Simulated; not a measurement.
## SiO₂, one structure, two calculations

Cell: a Materials Project structure (computed, not necessarily an observed phase).

Space group Fmm2 (No. 42); a = 9.2471, b = 19.1884, c = 14.9613 Å.

```
site  Wyckoff  site symmetry       x       y       z
 Si1      16e              1  0.6729  0.6787  0.8641
 Si5      16e              1  0.3302  0.1808  0.1597
 Si9      16e              1  0.6683  0.5821  0.5001
 O13       8b            ..2  0.2500  0.2500  0.3963
 O15      16e              1  0.2837  0.1630  0.2612
 O19      16e              1  0.7077  0.6158  0.5961
 O23      16e              1  0.2299  0.6152  0.4242
 O27       8b            ..2  0.7500  0.7500  0.6246
 O29       8c            m..  0.5000  0.6969  0.6566
 O31       8d            .m.  0.6988  0.5000  0.5052
 O33       8c            m..  0.5000  0.1861  0.3739
 O35       8c            m..  0.5000  0.5966  0.4764
```

One atom of each set is listed; the run and its k-mesh use a cell of 36 atoms with edges of 12.17, 8.79, 10.65 Å.

First run. All values are calculated (DFT, PBE, plane waves and PAW, scalar-relativistic, 420 eV cutoff, Γ-centred 3×3×3 k-points, Fermi–Dirac smearing 0.02 eV), not measured.

```csv
site,V_zz (10²¹ V/m²),η
Si1,0.76,0.67
Si5,1.00,0.76
Si9,0.89,0.64
O13,9.47,0.13
O15,9.13,0.17
O19,9.15,0.20
O23,9.81,0.10
O27,9.01,0.25
O29,9.21,0.06
O31,9.92,0.06
O33,10.27,0.03
O35,9.47,0.16
```

Second run. The same atoms and settings, except that the functional is r2SCAN and the cutoff is 500 eV.

(1) What does the second run give?

Answers

(1) 

```tsv
site	V_zz	η	change of V_zz
Si1	0.74	0.69	-0.02
Si5	0.97	0.79	-0.03
Si9	0.87	0.63	-0.02
O13	9.33	0.14	-0.14
O15	9.00	0.16	-0.13
O19	9.04	0.20	-0.11
O23	9.72	0.11	-0.09
O27	8.90	0.26	-0.11
O29	9.06	0.06	-0.15
O31	9.80	0.06	-0.12
O33	10.15	0.03	-0.12
O35	9.33	0.16	-0.14
```

The largest change of V_zz is on O29, from 9.21 to 9.06. In per cent, |V_zz| changes by -3 to -2 on Si, -2 to -1 on O (all sites that start above 0.5).

For the first run: The largest force is 0.4 eV/Å, so the atoms aren't at the calculated equilibrium and relaxing them would move these values.

Of two timed runs behind this (inputs of 36 atoms), the shorter took 94 s of wall time and the longer 3.5 min, on one thread of Intel Xeon Platinum 8488C (Sapphire Rapids). Launch command: `dft run input.yaml --threads 1 --pin off --max-ram 2560MiB --backend cpu --events-out ev --progress --plain --runs-dir out`. The hosts were shared with other jobs. The program was a development build.
